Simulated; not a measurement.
B2Ru:

```xyz
6
Lattice="2.8650 0.0000 0.0000 0.0000 4.6450 0.0000 0.0000 0.0000 4.0450" Properties=species:S:1:pos:R:3 pbc="T T T"
Ru    1.4325    2.3225    0.6100
Ru    0.0000    0.0000    3.4350
B     1.4325    3.2097    2.5848
B     1.4325    1.4353    2.5848
B     0.0000    0.8872    1.4602
B     0.0000    3.7578    1.4602
```

Program: an electronic-structure code. Alike in all runs: task band structure; potentials or basis built-in PAW; cell as given; k mesh 9 × 6 × 7; smearing fermi-dirac 0.05 eV.

Problem. Order these runs on this cell by their pressure, lowest first.
A. level LDA; spin off; cutoff (eV) 420
B. level PBEsol; spin SOC, no magnetisation; cutoff (eV) 420
C. level r2SCAN; spin off; cutoff (eV) 500

Solution. A (-10.5 GPa), B (-4.7 GPa), C (-1.0 GPa).

Caveats: the PAW data sets come from PBE, with cores solved anew for the run's functional, which leaves a small shift of forces and pressure.

Run times: 3 timed runs behind this (inputs of 6 atoms) needed 9.1 to 79 s of wall time each, on 2 threads of Arm Neoverse V2. The hosts were shared with other jobs. The program was a development build.
